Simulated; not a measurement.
**O-17 NMR of the central transition in WO₃**

Cell: a Materials Project structure (computed, not necessarily an observed phase).

Space group P-42_1m (No. 113); a = 7.5891, c = 3.8859 Å.

```csv
site,Wyckoff,site symmetry,x,y,z
W,4e,..m,0.7326,0.2326,0.0551
O5,4e,..m,0.7453,0.2453,0.5110
O9,8f,1,0.2508,0.0051,0.0048
```

One atom of each set is listed.

Level of theory: DFT, PBE, plane waves and PAW, with spin–orbit coupling, 420 eV cutoff, Γ-centred 3×3×5 k-points, Fermi–Dirac smearing 0.02 eV.

O-17 has I = 5/2 and Q = -25.58 mb (Pyykkö 2018); at 14.1 T its Larmor frequency is ν₀ = 81.4 MHz. Only the quadrupole interaction is simulated: positions count from each site's isotropic chemical shift, and J coupling is left out, as are shift anisotropy and dipolar coupling, which fast spinning averages.

Task: Simulate the second-order pattern (fast magic-angle spinning, Gaussian broadening 0.04 kHz) of site O9 (2 W at 1.82–2.01 Å, angle 180°).

Result: The calculation gives C_Q = -2.75 MHz and η = 0.15, so ν_Q = 0.413 MHz and the centre of gravity lies at -6.90 ppm (-0.562 kHz).

```tsv
offset (kHz)	height
-1.464	0
-1.428	0
-1.392	4
-1.356	6
-1.320	7
-1.284	7
-1.248	7
-1.212	7
-1.176	7
-1.140	7
-1.104	8
-1.068	8
-1.032	8
-0.996	8
-0.961	12
-0.925	36
-0.889	55
-0.853	75
-0.817	88
-0.781	68
-0.745	57
-0.709	53
-0.673	50
-0.637	49
-0.601	48
-0.565	48
-0.529	48
-0.493	49
-0.457	51
-0.421	54
-0.385	57
-0.349	64
-0.313	76
-0.277	100
-0.241	94
-0.205	73
-0.169	58
-0.133	20
-0.097	1
-0.061	0
```

Hardware: 1 thread of Arm Neoverse V2 (aarch64; 8 cores open to the job, memory cap 2.5 GiB, no GPU), a shared host with a load of 0.6 a core. Wall time 2.9 min, CPU time 2.9 min, peak memory 1.3 GiB.
